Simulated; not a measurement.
# CaF2: response to a shear that moves c along a

One table from this session's results is given with a row withheld; the runs are named, their logs left out.

Program: an electronic-structure code. Level of theory: DFT r2SCAN, scalar-relativistic, plane waves, PAW. These are calculated values, not measurements.

2 further runs of the same task are left out: 2 set aside as unsound or not needed.

### Starting point

The structure is cubic, space group Fm-3m (No. 225). Conventional cell: a = 5.439 Å, b = 5.439 Å, c = 5.439 Å, α = 90.00°, β = 90.00°, γ = 90.00°. Ca (site symmetry m-3m) is surrounded by 8 F at 2.36 Å. Around F (site symmetry -43m) lie 4 Ca at 2.36 Å.

Coordinates:

```
Ca F
1.0
     2.71961    2.71961    0.00000
    -2.71961    2.71961    0.00000
     0.00000    0.00000    5.43922
Ca F
2 4
Direct
  0.00000 0.00000 0.00000
  0.50000 0.50000 0.50000
  0.50000 0.00000 0.75000
  0.00000 0.50000 0.75000
  0.00000 0.50000 0.25000
  0.50000 0.00000 0.25000
```

It goes back to an entry of the Materials Project, which need not be the stable form.

The unstrained cell was computed beforehand with the same settings: E(σ→0) = -6896.2393 eV for 6 atoms, gap 8.03 eV over the zone.

Set-up of the first run:

input.yaml

```yaml
crystal:
  lattice:
    - [2.7196081871, 2.7196081871, 0.0]
    - [-2.7196081871, 2.7196081871, 0.0]
    - [0.0769221356, 0.0769221356, 5.4392163741]
  atoms:
    - { symbol: Ca, position: [0.0, 0.0, 0.0] }
    - { symbol: Ca, position: [0.5, 0.5, 0.5] }
    - { symbol: F, position: [0.5, 0.0, 0.75] }
    - { symbol: F, position: [0.0, 0.5, 0.75] }
    - { symbol: F, position: [0.0, 0.5, 0.25] }
    - { symbol: F, position: [0.5, 0.0, 0.25] }
basis:
  ecutwfc: 500
kpoints:
  mp_grid: { grid: [6, 6, 4] }
hamiltonian:
  xc: r2scan
scf:
  occupations: { method: gaussian, width: 0.02 }
output:
  forces: true
  stress: true
  eigenvalues: true
relax:
  adjacent_minimum: "off"
  f_tol: 0.008
  max_steps: 40
```

Run with:

```
$ dft run input.yaml --threads 1 --pin off --max-ram 2560MiB --backend cpu --events-out ev --progress --plain --runs-dir out
```

Among the steps run: The cell strained by +2.0 %; Band edges over the zone at +2.0 %; Strain +4.0 %; Band edges over the zone at +4.0 %; At +6.0 %; Band edges over the zone at +6.0 %; Strain +8.0 %; The gap over the whole zone at +8.0 %; At +12.0 %; The gap over the whole zone at +12.0 %.

One of the session's tables, all rows but one given; the rest of the session is left out.

Lengths are those of the vectors of the cell that was run; stresses in GPa:

```
strain (%)  ΔE (meV/atom)  c (Å)
      +0.0            0.0  5.439
      +2.0            0.6  5.440
      +4.0              ?      ?
      +6.0            5.3  5.449
      +8.0            9.4  5.457
     +12.0           20.8  5.478
```

Estimate the missing values for strain (%) = +4.0.

Worked estimate for «ΔE (meV/atom)». A straight line through the neighbours (2.0, 0.6) and (6.0, 5.3) gives 0.6 + (5.3 − 0.6) × (4.0 − 2.0) / (6.0 − 2.0) = 3.0; a parabola fitted to 4 rows on both sides gives 2.4.

The run gave: ΔE (meV/atom): 2.4; c (Å): 5.444. In «ΔE (meV/atom)» the line misses by +0.6 and the parabola by 0.0.

ΔE is over the unstrained cell. Stress in GPa, positive in compression, on the Cartesian axes of the input.

Caveats from the session: Warnings in the runs' records: stress scf threshold loose.

Timing: 13 timed runs behind this (inputs of 3 to 6 atoms) took 5.9 s to 1.8 min of wall time each (median 1.7 min), on one thread of various AMD EPYC, Arm Neoverse and Intel Xeon processors. Among them: r2SCAN single point (6 atoms), 5.9 s; r2SCAN cell relaxation (3 atoms), 19 s; r2SCAN relaxation (5 runs, 6 atoms), 93 s to 1.8 min each. This isn't a like-for-like benchmark. The hosts were shared, so the times are rough. The program was a development build.
